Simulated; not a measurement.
The cell is a measured one (Crystallography Open Database entry 8101059); the temperature and pressure of the measurement aren't taken into account, and nothing was relaxed.

An input for Ta$_{2}$C and the output that it gave: DFT, PBE, all-electron LAPW, scalar-relativistic.

Command: `dft run input.yaml --threads 1 --pin off --max-ram 3072MiB --backend cpu --events-out ev --progress --plain --runs-dir out` The run took about 110 s on 1 thread of a shared machine.

```yaml
crystal:
  lattice:
    - [3.1059007354, 0.0, 0.0]
    - [-1.5529503677, 2.6897889385, 0.0]
    - [0.0, 0.0, 4.9464]
  atoms:
    - { symbol: Ta, position: [0.3333333333, 0.6666666667, 0.25201] }
    - { symbol: Ta, position: [0.6666666667, 0.3333333333, 0.74799] }
    - { symbol: C, position: [0.0, 0.0, 0.0] }
kpoints:
  mp_grid: { grid: [15, 15, 8] }
  band_path:
    path:
      - [0.0, 0.0, 0.0]
      - [0.5, 0.0, 0.0]
      - [0.3333333333, 0.3333333333, 0.0]
      - [0.0, 0.0, 0.0]
      - [0.0, 0.0, 0.5]
      - [0.5, 0.0, 0.5]
      - [0.3333333333, 0.3333333333, 0.5]
      - [0.0, 0.0, 0.5]
      - [0.5, 0.0, 0.5]
    npoints: 8
scf:
  occupations: { method: fermi_dirac, width: 0.03 }
hamiltonian:
  xc: pbe
  pseudopotentials: { kind: all_electron, lapw: { basis_error: 0.001 } }
output:
  forces: true
  stress: true
  eigenvalues: true
  populations: true
  dos: { projected: true, de: 0.2, e_range: [-14, 8] }
```

The log:

```
Ta: projections on atomic orbitals take those of the free atom 1s2 2s2 2p6 3s2 3p6 3d10 4s2 4p6 4d10 4f14 5s2 5p6 5d3 6s2, of charge +0.00 (hamiltonian.pseudopotentials.projection_atoms)
C: projections on atomic orbitals take those of the free atom 1s2 2s2 2p2, of charge +0.00 (hamiltonian.pseudopotentials.projection_atoms)
LAPW: plane waves up to 9.493 Å⁻¹, error target 1.0e-3 eV per atom; small_component_spin mean_spin; C in spheres of 0.893 Å, 6 of its electrons in bands, Dirac shells []; Ta in spheres of 1.291 Å, 43 of its electrons in bands, Dirac shells []
Engine: dft
Pseudopotentials: kind: all_electron
Pseudopotential: Ta, LAPW, valence charge 43, Koelling and Harmon's equation, gaussian nucleus
Pseudopotential: C, LAPW, valence charge 6, Koelling and Harmon's equation, gaussian nucleus
Functional definition: PBE
  parameter kappa = 0.804
  parameter beta = 0.06672455060314922
  exchange = pbe_x(kappa = kappa, mu = beta*pi^2/3)
  correlation = pbe_c(beta = beta)
Crystal: 3 atoms, lattice volume = 41.323 Å³
Basis set: ecut = 343.3190986859212 eV, 603 PW (Γ), exchange–correlation at level 2
Bands: 56, of which v1, the nominal top of the filled ones, is band 46 counted from 1 (45 counted from 0)
Symmetry: 12 space group operations
Space group: P-3m1 (ITA 164), of the structure as read, at distance tolerance 3.5e-5 Å
k-points: 192 of 1800
Non-local potential: Ta, projectors of the file, none
Non-local potential: C, projectors of the file, none
Initial density: superposition of atomic densities (chi_scale 0.1, normalization cell, long waves kept (reshape's long-wave potential 0.05 eV rms))
Initial wavefunctions: plane waves of lowest kinetic energy (no species holds an atomic orbital)
Functional: x = pbe(κ = 0.804, μ = 0.2195149727645171), c = pbe(β = 0.06672455060314922)
iter 1 solved again at ethr=7.73e-3 eV; its pass at ethr=1.00e-1 eV (dr2=7.11e0 eV) is discarded
SCF iter   1: F=—  HF=-850179.244709 eV  |F-HF|=—  |Δ(HF+E_count)|=         —  Δρ=1.05e-1  dr2=7.11e0  ethr=7.73e-3  ⟨swp⟩=2.0  Hψ=65290  notcnv=0
preconditioner: auto → Kerker (q_TF=auto, 3.118 Å⁻¹)  [metal: Δε(μ)=0.016 eV  Ē_g=23.758 eV  σ=0.030 eV  W_gap=0.13  n_scr=22 (ndim 8)  ℏωp=42.4 eV  f_vac=0.000  D(μ)=0.64/eV (n_scr^D=2)]
SCF iter   2: F=—  HF=-850177.041637 eV  |F-HF|=—  |Δ(HF+E_count)|=    2.20e0  Δρ=3.38e-2  dr2=7.46e-1  ethr=7.73e-3  ⟨swp⟩=2.8  Hψ=33070  notcnv=0
SCF iter   3: F=—  HF=-850176.967606 eV  |F-HF|=—  |Δ(HF+E_count)|=         —  Δρ=2.38e-2  dr2=3.85e-1  ethr=8.10e-4  ⟨swp⟩=2.0  Hψ=33432  notcnv=0
the basis was enlarged: its passes take 560.5 KiB over the memory plan, 1 of 1 planned eigensolver slots
SCF iter   4: F=—  HF=-850176.942498 eV  |F-HF|=—  |Δ(HF+E_count)|=   2.51e-2  Δρ=9.92e-3  dr2=7.10e-2  ethr=4.19e-4  ⟨swp⟩=2.0  Hψ=31318  notcnv=0
iter 5 solved again at ethr=4.46e-6 eV; its pass at ethr=7.72e-5 eV (dr2=4.11e-3 eV) is discarded
SCF iter   5: F=—  HF=-850176.910830 eV  |F-HF|=—  |Δ(HF+E_count)|=   3.17e-2  Δρ=3.08e-3  dr2=4.11e-3  ethr=4.46e-6  ⟨swp⟩=2.0  Hψ=55747  notcnv=0
SCF iter   6: F=—  HF=-850176.911471 eV  |F-HF|=—  |Δ(HF+E_count)|=   6.40e-4  Δρ=1.11e-3  dr2=6.61e-4  ethr=4.46e-6  ⟨swp⟩=2.0  Hψ=31532  notcnv=0
SCF iter   7: F=—  HF=-850176.911434 eV  |F-HF|=—  |Δ(HF+E_count)|=   3.71e-5  Δρ=3.00e-4  dr2=5.46e-5  ethr=7.18e-7  ⟨swp⟩=2.0  Hψ=31534  notcnv=0
SCF iter   8: F=—  HF=-850176.911415 eV  |F-HF|=—  |Δ(HF+E_count)|=   1.84e-5  Δρ=7.84e-5  dr2=3.20e-6  ethr=5.94e-8  ⟨swp⟩=3.0  Hψ=32158  notcnv=0
SCF iter   9: F=—  HF=-850176.911414 eV  |F-HF|=—  |Δ(HF+E_count)|=   1.23e-6  Δρ=4.27e-5  dr2=7.34e-7  ethr=3.48e-9  ⟨swp⟩=2.0  Hψ=31532  notcnv=0
SCF iter  10: F=—  HF=-850176.911414 eV  |F-HF|=—  |Δ(HF+E_count)|=   6.03e-8  Δρ=2.09e-5  dr2=2.21e-7  ethr=7.98e-10  ⟨swp⟩=3.0  Hψ=32207  notcnv=0
SCF iter  11: F=-850176.911414 eV  HF=-850176.911414 eV  |F-HF|=2.03e-8  |Δ(HF+E_count)|=   4.26e-8  Δρ=5.37e-6  dr2=2.08e-8  ethr=2.40e-10  ⟨swp⟩=2.0  Hψ=31532  notcnv=0
SCF 1 converged in 11 iterations: F = -850176.911414 eV  dr2 = 2.08e-8
NSCF: frozen V_eff on 65 k-points
SCF converged after 11 iterations
Free energy (F): -850176.911414 eV
Harris-Foulkes:  -850176.911414 eV  (|F-HF|=2.03e-8)
Internal energy: -850176.909645 eV  (E = F + TS)
E sigma→0 (E₀):  -850176.910529 eV
Entropy (-TS):   -0.001769 eV (-0.590 meV/atom)
Fermi energy:    23.934522 eV
--- Per-component energies (eV) ---
  E_band       = -8700.870590
  E_kinetic    = 948907.928659
  E_xc         = -17395.036703
  E_electrostatic = -1781689.801600  (all electrons and nuclei)
  E_smearing   = -0.001769  (= −TS)
  E_closure    = 0.000000  (closes the sum)
  E_atoms      = -850146.371937  (free atoms, spherical and without spin; not in F)
  Σ components = -850176.911414   (vs F -850176.911414, Δ=0.00e0)
  Basis errors (estimates in eV, not in F): energy 3.8e-4 per atom: plane waves 3.4e-4 (1.9e-4 summed), levels above the bands 5.7e-174, relativity 5.8e-8, radial functions 3.5e-5, core shells 3.3e-7; eigenvalues (radial functions only) 8.2e-6; not estimated: angular momenta, meshes, grids; target (lapw.basis_error) 1.0e-3; muffin-tin radii C 0.893 Å, Ta 1.291 Å
--- Forces (eV/Å), atoms counted from 1 ---
  atom   1  Ta     0.00000000     0.00000000     0.24988373
  atom   2  Ta     0.00000000    -0.00000000    -0.24988373
  atom   3  C      0.00000000     0.00000000     0.00000000
  max |Σ_I F_I| component: 3.29e-31 eV/Å
--- Stress (GPa, compression-positive) ---
        4.166634      -0.000000       0.000000
       -0.000000       4.166634       0.000000
        0.000000      -0.000000       3.678098
  P = ⅓ Tr σ = 4.0038 GPa (40.038 kbar)
--- Band table (eV; the first three rows and the last of 192) ---
  k-point 0: bands = ["-371.2330", "-371.2330", "-371.2330", "-371.2330", "-371.2188", "-371.2188", "-241.5814", "-192.7936", "-192.7936", "-192.7936", "-192.7936", "-192.7748", "-192.7748", "-192.7748", "-192.7748", "-192.7742", "-192.7742", "-43.9057", "-43.8384", "-10.8906", "-10.2128", "-10.2128", "-10.1021", "-10.1021", "-10.0191", "4.2923", "4.2978", "4.3170", "4.3170", "4.3180", "4.3297", "4.3297", "4.3381", "4.3381", "4.3443", "4.3473", "4.3495", "4.3589", "4.3589", "10.9349", "17.0968", "20.3233", "20.3233", "20.8742", "23.9208", "24.4429", "24.4429", "25.0673", "25.0673", "26.3102", "26.3102", "26.7907", "31.2933", "32.5561", "32.5561", "34.4934"]
  k-point 1: bands = ["-371.2330", "-371.2330", "-371.2330", "-371.2330", "-371.2188", "-371.2188", "-241.5814", "-192.7936", "-192.7936", "-192.7936", "-192.7936", "-192.7748", "-192.7748", "-192.7748", "-192.7748", "-192.7742", "-192.7742", "-43.9031", "-43.8410", "-10.8597", "-10.2086", "-10.2086", "-10.1063", "-10.1063", "-10.0543", "4.2919", "4.2973", "4.3155", "4.3155", "4.3195", "4.3280", "4.3280", "4.3406", "4.3406", "4.3436", "4.3473", "4.3494", "4.3597", "4.3597", "10.9989", "16.9815", "20.2842", "20.2842", "20.9782", "23.7399", "24.2952", "24.2952", "25.2243", "25.2243", "26.5548", "26.5548", "27.0298", "30.7750", "32.1663", "32.1663", "35.1038"]
  k-point 2: bands = ["-371.2330", "-371.2330", "-371.2330", "-371.2330", "-371.2188", "-371.2188", "-241.5814", "-192.7936", "-192.7936", "-192.7936", "-192.7936", "-192.7748", "-192.7748", "-192.7748", "-192.7748", "-192.7742", "-192.7742", "-43.8959", "-43.8483", "-10.7712", "-10.1968", "-10.1968", "-10.1533", "-10.1182", "-10.1182", "4.2914", "4.2959", "4.3131", "4.3131", "4.3231", "4.3236", "4.3236", "4.3417", "4.3463", "4.3463", "4.3476", "4.3492", "4.3610", "4.3610", "11.1618", "16.7001", "20.1962", "20.1962", "21.2705", "23.3189", "23.9937", "23.9937", "25.7211", "25.7211", "27.0273", "27.0273", "27.5498", "29.9327", "31.2549", "31.2549", "35.5397"]
  k-point 191: bands = ["-371.2330", "-371.2330", "-371.2330", "-371.2330", "-371.2188", "-371.2188", "-241.5814", "-192.7936", "-192.7936", "-192.7936", "-192.7936", "-192.7748", "-192.7748", "-192.7748", "-192.7748", "-192.7742", "-192.7742", "-43.8314", "-43.8314", "-10.7182", "-10.7182", "-10.6041", "-10.5626", "-10.1751", "-10.1751", "4.3082", "4.3082", "4.3215", "4.3294", "4.3294", "4.3318", "4.3322", "4.3333", "4.3333", "4.3370", "4.3373", "4.3373", "4.3533", "4.3533", "12.8833", "18.1997", "18.1997", "19.7863", "22.4043", "22.7870", "22.7870", "25.2002", "26.2997", "26.2997", "29.0368", "29.0368", "31.3728", "31.6358", "31.6358", "31.9334", "36.6901"]
--- Löwdin populations: 3 sites ---
  site symbol       q [e]
     0     Ta     72.5451
     1     Ta     72.5451
     2      C      6.7322
  spilling = 0.001169 (of n_electrons = 152.000000)
```
